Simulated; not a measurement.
TiRh: the effect of functional

Crystal: TiRh.

```
Rh Ti
1.0
     3.04660    0.00000    0.00000
     0.00000    3.04660    0.00000
     0.00000    0.00000    3.41570
Rh Ti
1 1
Direct
  0.00000 0.00000 0.00000
  0.50000 0.50000 0.50000
```

The cell isn't the ideal one: volume scaled by 1.06.

Alike in all runs:

- Program: an electronic-structure code
- Task: single point
- Potentials or basis: all-electron LAPW, scalar-relativistic
- Basis error allowed: 0.001 eV/atom
- k mesh: 9 × 9 × 8
- Occupations: fermi-dirac, width 0.05 eV
- Spin: no spin polarisation

| functional | cutoff | pressure (GPa) |
| --- | --- | --- |
| LDA | 252 eV (chosen from the basis error) | -20.5 |
| PBEsol | 253 eV (chosen from the basis error) | -15.8 |
| r2SCAN | 253 eV (chosen from the basis error) | ? |

What does the run with functional r2SCAN give?

Pressure -12.8 GPa.

Time and hardware: 3 timed runs behind this (inputs of 2 atoms) took 17 to 21 s of wall time each, on one thread of Intel Xeon at 2.7 GHz. The hosts were shared, so the times are rough. The program was a development build.
